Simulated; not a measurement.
Input and command of a calculation (plane waves; scalar-relativistic PAW potentials unless the input names others):

```yaml
crystal:
  lattice:
    - [3.5555014979, 0.0, 0.0]
    - [0.0, 4.0311024004, 0.0]
    - [0.0, 0.0, 37.2855104553]
  atoms:
    - { symbol: Cl, position: [0.0, 0.5, 0.4233965595] }
    - { symbol: In, position: [0.5, 0.5, 0.4720969826] }
    - { symbol: O, position: [0.5, 0.0, 0.4902395491] }
    - { symbol: O, position: [0.0, 0.5, 0.5097604509] }
    - { symbol: In, position: [0.0, 0.0, 0.5279030174] }
    - { symbol: Cl, position: [0.5, 0.0, 0.5766034405] }
  periodic: [true, true, false]
basis:
  ecutwfc: 420
  ecutrho_ratio: 8
kpoints:
  mp_grid: { grid: [3, 3, 1] }
hamiltonian:
  xc: pbe
  dispersion: d3bj
scf:
  occupations: { method: gaussian, width: 0.02 }
output:
  forces: true
  eigenvalues: true
  stress: true
```

```bash
dft run input.yaml --threads 2 --pin off --max-ram 6144MiB --backend cpu --events-out ev --progress --plain --runs-dir out
```

Abridged log:
```
Basis set: ecut = 420 eV, 10367 PW (Γ), exchange–correlation on 72×80×720 points (8 copies of the dense FFT grid, shifted against one another)
Bands: 32, of which v1, the nominal top of the filled ones, is band 26 counted from 1 (25 counted from 0)
Symmetry: 8 space group operations
k-points: 4 of 9
SCF iter   1: F=—  HF=-14493.738833 eV  |F-HF|=—  |Δ(HF+E_count)|=         —  Δρ=6.59e-4  dr2=1.58e-3  ethr=1.77e-3  ⟨swp⟩=13.5  Hψ=955  notcnv=0
SCF iter   2: F=—  HF=-14493.738156 eV  |F-HF|=—  |Δ(HF+E_count)|=   6.77e-4  Δρ=3.36e-4  dr2=3.92e-4  ethr=3.03e-6  ⟨swp⟩=4.0  Hψ=395  notcnv=0  defer=8
SCF iter   3: F=—  HF=-14493.738266 eV  |F-HF|=—  |Δ(HF+E_count)|=   1.10e-4  Δρ=1.98e-4  dr2=1.56e-4  ethr=7.53e-7  ⟨swp⟩=2.8  Hψ=237  notcnv=0  defer=8
SCF iter   4: F=—  HF=-14493.738339 eV  |F-HF|=—  |Δ(HF+E_count)|=   7.34e-5  Δρ=4.43e-5  dr2=1.31e-5  ethr=3.00e-7  ⟨swp⟩=3.0  Hψ=245  notcnv=0  defer=8
SCF iter   5: F=—  HF=-14493.738341 eV  |F-HF|=—  |Δ(HF+E_count)|=   1.63e-6  Δρ=1.17e-5  dr2=5.62e-7  ethr=2.52e-8  ⟨swp⟩=3.0  Hψ=268  notcnv=0  defer=8
SCF iter   6: F=-14493.738342 eV  HF=-14493.738341 eV  |F-HF|=2.31e-7  |Δ(HF+E_count)|=   4.35e-7  Δρ=5.11e-6  dr2=8.52e-8  ethr=1.92e-10  ⟨swp⟩=19.5  Hψ=897  notcnv=0
SCF iter   7: F=-14493.738342 eV  HF=-14493.738342 eV  |F-HF|=1.75e-8  |Δ(HF+E_count)|=   2.44e-7  Δρ=6.73e-7  dr2=1.84e-9  ethr=1.64e-10  ⟨swp⟩=9.2  Hψ=613  notcnv=0
SCF 1 converged in 7 iterations: F = -14493.738342 eV  dr2 = 1.84e-9
SCF converged after 7 iterations
an eigenvalue changed by more than its tolerance at an iteration that met the thresholds in force, so the SCF went on 1 time: the last check found none over its tolerance
Free energy (F): -14493.738342 eV
Harris-Foulkes:  -14493.738342 eV  (|F-HF|=1.75e-8)
Internal energy: -14493.738342 eV  (E = F + TS)
E sigma→0 (E₀):  -14493.738342 eV
Fermi energy:    -6.310897 eV
  E_disp       = -0.968295  (pairwise vdW)
--- Forces (eV/Å), atoms counted from 1 ---
  atom   1  Cl     0.00000000     0.00000000    -0.01504904
  atom   2  In     0.00000000     0.00000000     0.02609934
  atom   3  O      0.00000000     0.00000000    -0.01519168
  atom   4  O      0.00000000     0.00000000     0.01519168
  atom   5  In     0.00000000     0.00000000    -0.02609934
  atom   6  Cl     0.00000000     0.00000000     0.01504904
--- 2D stress c σ (N/m, compression-positive) ---
        0.945498       0.000000       0.000000
        0.000000       1.817599       0.000000
        0.000000       0.000000       0.000000
  P = ½ c Tr σ = 1.3815 N/m
  ° read free of the cell's end (the report's vacuum.weakly_bound_levels)
```

Apart from outputs, empty bands and the relaxation, which only the reference makes, the input differs from a reference run on usual settings in kpoints.mp_grid.grid: [6, 6, 1] → [3, 3, 1]; basis.ecutrho_ratio: not typed → 8. The reference, at the same geometry, ended its own course with largest force 0.008 eV/Å, gap on the mesh 2.65 eV. This run converged in 7 SCF iterations with an energy at zero smearing 8.22 meV/atom above the reference's, largest force 0.026 eV/Å, gap on the mesh 2.74 eV. Its k mesh is looser than usual, and the result moved.

Cost: of two timed runs behind this (inputs of 6 atoms), the shorter took 11 s of wall time and the longer 1.9 min, on 2 threads (processor not recorded). Of these: PBE+D3(BJ) relaxation, 1.9 min. The program was a development build.
